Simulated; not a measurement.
**LaCu2 (database structure): how the settings move a single-point run**

Question: which choices in the input matter for LaCu2 (database structure)?

Method: reference: DFT PBE, plane waves, PAW, scalar-relativistic, collinear spin.

**1. Starting point**

It takes space group P6/mmm (No. 191, hexagonal). Conventional cell: a = 4.386 Å, b = 4.386 Å, c = 3.855 Å, α = 90.00°, β = 90.00°, γ = 120.00°. La (site symmetry 6/mmm) is surrounded by 12 Cu at 3.18 Å. Cu (site symmetry -6m2) has 3 Cu at 2.53 Å as nearest neighbours.

As a file:

```cif
data_structure
_symmetry_space_group_name_H-M 'P 1'
_symmetry_Int_Tables_number 1
_cell_length_a 4.3862
_cell_length_b 4.3862
_cell_length_c 3.8552
_cell_angle_alpha 90.000
_cell_angle_beta 90.000
_cell_angle_gamma 120.000
_cell_volume 64.23
loop_
_atom_site_label
_atom_site_type_symbol
_atom_site_fract_x
_atom_site_fract_y
_atom_site_fract_z
_atom_site_occupancy
La1 La 0.00000 0.00000 0.00000 1
Cu1 Cu 0.33330 0.66670 0.50000 1
Cu2 Cu 0.66660 0.33330 0.50000 1
```

**2. Baseline**

input.yaml

```yaml
crystal:
  lattice:
    - [4.3861967, 0.0, 0.0]
    - [-2.19309835, 3.79855739, 0.0]
    - [0.0, 0.0, 3.85520948]
  atoms:
    - { symbol: La, position: [0.0, 0.0, 0.0] }
    - { symbol: Cu, position: [0.3333, 0.6667, 0.5] }
    - { symbol: Cu, position: [0.6666, 0.3333, 0.5] }
kpoints:
  mp_grid: { grid: [5, 5, 5], shift: [0, 0, 0] }
magnetization:
  spin_polarized: true
scf:
  occupations: { method: fermi_dirac }
hamiltonian:
  pseudopotentials: { kind: paw }
  xc: pbe
basis:
  ecutwfc: 420
output:
  forces: true
  stress: true
  eigenvalues: true
  write_density: true
  write_potential: true
  elf: true
  volumetric_format: npy
```

Started as:

```console
dft run input.yaml --threads 1 --pin off --max-ram 2560MiB --backend cpu --events-out ev --progress --plain --runs-dir out
```

**3. Variant: chi_scale 0.0, xc revpbe, ecutwfc 550 eV**

Changes to input.yaml since step 2:

```diff
@@ -15,7 +15,8 @@
   occupations: { method: fermi_dirac }
+  initial_density: { chi_scale: 0.0 }
 hamiltonian:
   pseudopotentials: { kind: paw }
-  xc: pbe
+  xc: revpbe
 basis:
-  ecutwfc: 420
+  ecutwfc: "550 eV"
 output:
@@ -24,5 +25 @@
   eigenvalues: true
-  write_density: true
-  write_potential: true
-  elf: true
-  volumetric_format: npy
```

**4. Changing settings: occupations.method gaussian, occupations.width 0.01, hubbard.sites [{species: Cu, l: d, u_eff: 5.0}], hubbard.double_counting fll**

Changes to input.yaml since step 2:

```diff
@@ -14,3 +14,3 @@
 scf:
-  occupations: { method: fermi_dirac }
+  occupations: { method: gaussian, width: 0.01 }
 hamiltonian:
@@ -18,2 +18,3 @@
   xc: pbe
+  hubbard: { sites: [{ species: Cu, l: d, u_eff: 5.0 }], double_counting: fll }
 basis:
@@ -24,5 +25 @@
   eigenvalues: true
-  write_density: true
-  write_potential: true
-  elf: true
-  volumetric_format: npy
```

**5. Variant: mp_grid.grid [4, 4, 4], mixing.algorithm anderson, mixing.beta 0.05, mixing.ndim 8, xc revpbe**

Changes to input.yaml since step 2:

```diff
@@ -10,3 +10,3 @@
 kpoints:
-  mp_grid: { grid: [5, 5, 5], shift: [0, 0, 0] }
+  mp_grid: { grid: [4, 4, 4], shift: [0, 0, 0] }
 magnetization:
@@ -15,5 +15,6 @@
   occupations: { method: fermi_dirac }
+  mixing: { algorithm: anderson, beta: 0.05, ndim: 8 }
 hamiltonian:
   pseudopotentials: { kind: paw }
-  xc: pbe
+  xc: revpbe
 basis:
@@ -24,5 +25 @@
   eigenvalues: true
-  write_density: true
-  write_potential: true
-  elf: true
-  volumetric_format: npy
```

**6. Changing settings: eigensolver.kind davidson, ecutrho_ratio 6**

Changes to input.yaml since step 2:

```diff
@@ -15,2 +15,3 @@
   occupations: { method: fermi_dirac }
+  eigensolver: { kind: davidson }
 hamiltonian:
@@ -20,2 +21,3 @@
   ecutwfc: 420
+  ecutrho_ratio: 6
 output:
@@ -24,5 +26 @@
   eigenvalues: true
-  write_density: true
-  write_potential: true
-  elf: true
-  volumetric_format: npy
```

Q: Predict the outcome of this session. Wanted: for each run, ending; energy change; pressure; gap; force.

As calculated:

```csv
run,ending,energy change,pressure (GPa),gap (eV),force (eV/Å),cycles,time
reference,converged,0,-1.5,0.00,0.00,19,16 s
"1: chi_scale 0.0, xc revpbe, ecutwfc 550 eV",converged,not comparable,0.2,0.00,0.00,15,12 s
"2: occupations.method gaussian, occupations.width 0.01, hubbard.sites [{species: Cu, l: d, u_eff: 5.0}], hubbard.double_counting fll",converged,+356.6 meV/atom (σ→0) (U changed: no physical gain or loss),0.7,0.00,0.00,14,12 s
"3: mp_grid.grid [4, 4, 4], mixing.algorithm anderson, mixing.beta 0.05, mixing.ndim 8, xc revpbe",converged,not comparable,0.7,0.00,0.00,27,12 s
"4: eigensolver.kind davidson, ecutrho_ratio 6",converged,0.0 meV/atom,-1.5,0.00,0.00,21,21 s
```

Times don't compare one to one where runs were asked for different outputs or read a saved state (see the inputs); cycles may leave out searches for a lower state.

Residual by cycle in the longest SCF loop of each run; runs are numbered as in the table. The quantity is the density residual dr2, in eV.

```csv
cycle,reference,run 1,run 2,run 3,run 4
1,1.6e3,42,68.7,1.6e3,1.6e3
3,63.5,1.29,0.432,6.53,64.5
6,7.85,0.468,0.0767,0.541,8.33
8,2.42,0.00561,0.00192,0.136,3.33
10,0.171,9.3e-4,4.0e-4,0.206,0.667
13,0.00111,6.0e-6,4.7e-6,0.0408,8.4e-4
15,2.6e-5,1.1e-8,-,0.0186,3.5e-4
18,9.6e-7,-,-,1.1e-4,1.3e-5
20,-,-,-,5.3e-6,1.6e-7
22,-,-,-,1.7e-6,-
25,-,-,-,6.1e-8,-
27,-,-,-,1.7e-9,-
```

«eigensolver.kind davidson, ecutrho_ratio 6» leaves the energy as it was. A changed U is a change of model: its shifts are not errors of convergence.

Caveats on the reference run: it ends with small moments or none, though an odd electron count or open d shells could carry moments; its mesh is coarse for a cell with so small a gap or none.

Run times: 5 timed runs behind this (inputs of 3 atoms) took 12 to 21 s of wall time each (median 12 s), on one thread of AMD EPYC 7R13 (Zen 3). The hosts were shared, so the times are rough. The program was a development build.
